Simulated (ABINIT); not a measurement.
Runs of ABINIT 10.8.3 (patched build) on SiC (Moissanite 3C). The structure is cubic, space group F-43m (No. 216). Conventional cell: a = 4.358 Å, b = 4.358 Å, c = 4.358 Å, α = 90.00°, β = 90.00°, γ = 90.00°. Si (site symmetry -43m) is surrounded by 4 C at 1.89 Å. C (site symmetry -43m) has 4 Si at 1.89 Å as nearest neighbours. 

```csv
task,level,potentials or basis,cell,k mesh,cutoff (eV),smearing,fine-grid cutoff,cutoff smearing ecutsm (Ha),stop of the response cycle (tolvrs),acoustic sum rule (asr),ions in elastic constants,mesh quality,gap on the mesh (eV),pressure (GPa),V0 of scaled cells (Å³/atom),B0 (GPa)
single point,PBEsol,PseudoDojo NC SR PBEsol v0.4.1 standard,as given,8 × 8 × 8,1007,fermi-dirac 0.05 eV,-,-,-,-,-,not flagged,(b),-0.4,-,-
equation of state,LDA-VWN,PseudoDojo NC SR LDA v0.4.1 standard,as given,10 × 10 × 10,1116,fermi-dirac 0.05 eV,-,-,-,-,-,not flagged,-,-,10.11,229
band structure,HCTH407,JTH PAW PBE v2.0,as given,10 × 10 × 10,544,fermi-dirac 0.05 eV,1088.46 eV,-,-,-,-,not flagged,1.71,-0.1,-,-
band structure,AM05,PseudoDojo NC SR PBEsol v0.4.1 standard,as given,10 × 10 × 10,1116,fermi-dirac 0.05 eV,-,-,-,-,-,not flagged,1.23,-0.7,-,-
equation of state,rPW86PBE,JTH PAW PBE v2.0,as given,10 × 10 × 10,544,fermi-dirac 0.05 eV,1088.46 eV,-,-,-,-,not flagged,-,-,10.70,(a)
elastic constants,PBEsol,PseudoDojo NC SR PBEsol v0.4.1 standard,cell relaxed at zero pressure by an earlier run,"4 × 4 × 4, with 4 shifts",1007,fixed,-,0.5,1e-08,1,relaxed,coarse,-,0.0,-,-
band structure,OLYP,PseudoDojo NC SR PBE v0.4.1 standard,as given,10 × 10 × 10,1116,fermi-dirac 0.05 eV,-,-,-,-,-,not flagged,1.49,-2.2,-,-
equation of state,RPBE,JTH PAW PBE v2.0,as given,10 × 10 × 10,544,fermi-dirac 0.05 eV,1088.46 eV,-,-,-,-,not flagged,-,-,10.63,207
```

Alike in all rows: no spin polarisation.

**Question.** Estimate the missing entries.

**Answer.** (a) 200; (b) 1.24.

Caveats: some runs use coarse meshes; pressures at fixed basis lie under the slope of the energies (some runs); the PAW data sets were made with another functional, which shifts forces and pressure a little (some runs); the potentials were made for another functional, which shifts forces and pressure (some runs); the cutoff is too low for elastic constants (some runs).

A k mesh can miss the band edges.

Runs at the PBE level aren't shown here.

Cost: 8 timed runs behind this (inputs of 2 atoms) needed 9.6 s to 2.1 min of wall time each (median 61 s), on one thread of Arm Neoverse V1. Among them: PBEsol single point, 9.6 s; HCTH407 band structure, 32 s; OLYP band structure, 52 s; AM05 band structure, 70 s; LDA-VWN equation of state, 1.8 min; PBEsol elastic-constant run, 2.1 min. Each time covers all that its run computed. The hosts were shared, so the times are rough.
